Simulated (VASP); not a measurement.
**Na2Te under changes of volume**

One of the cells (33.257 Å³/atom); the others are scaled copies at fixed shape and fractional positions:

```xyz
3
Lattice="0.0000 3.6812 3.6812 3.6812 0.0000 3.6812 3.6812 3.6812 0.0000" Properties=species:S:1:pos:R:3 pbc="T T T"
Te    0.0000    0.0000    0.0000
Na    5.5218    5.5218    5.5218
Na    1.8406    1.8406    1.8406
```

```yaml
Program: VASP 6.6.1
Functional: PBE
Potentials_or_basis: VASP PAW PBE potentials, release 64 (Te, Na_pv)
Cutoff: 520 eV
k_mesh: 6 × 6 × 6
Occupations: fermi-dirac, width 0.05 eV
Spin: no spin polarisation
```

```csv
volume (Å³/atom),energy over the lowest point (meV/atom),pressure (GPa),gap on the mesh (eV)
30.649,10.26,1.6,2.21
31.301,4.89,1.1,2.15
31.953,1.52,0.6,2.10
33.257,0.00,-0.2,2.00
33.909,?,?,?
34.561,4.35,-0.9,1.90
```

Task: What does the run at 33.909 Å³/atom give?

Result: Energy over the lowest point 1.52 meV/atom; pressure -0.5 GPa; gap on the mesh 1.95 eV.

Worked out: A Birch-Murnaghan fit of order 3 (a polynomial in V^(-2/3)) to the other rows has its minimum at 32.91 Å³/atom with B0 = V·E''(V) = 19.2 GPa and B' = 4.2. It gives 1.52 meV/atom at 33.909 Å³/atom, against the run's 1.52, and -dE/dV = -0.5 GPa, against -0.5. A straight line through the other rows of the gap, of slope -2.56 eV per unit of ln V (its deformation potential), gives 1.95 eV, against the run's 1.95.

Energies are extrapolated to zero smearing.

Caveats: spin-orbit coupling is left out, which moves the levels of the heavy elements.

Time and hardware: 6 timed runs behind this (PBE equation of state; inputs of 3 atoms) took 16 to 22 s of wall time each (median 21 s), on one MPI rank of Intel Xeon 6975P-C (Granite Rapids). Launch command: `mpirun -np 1 vasp_std > vasp.out`. The hosts were shared with other jobs, which can slow a run.
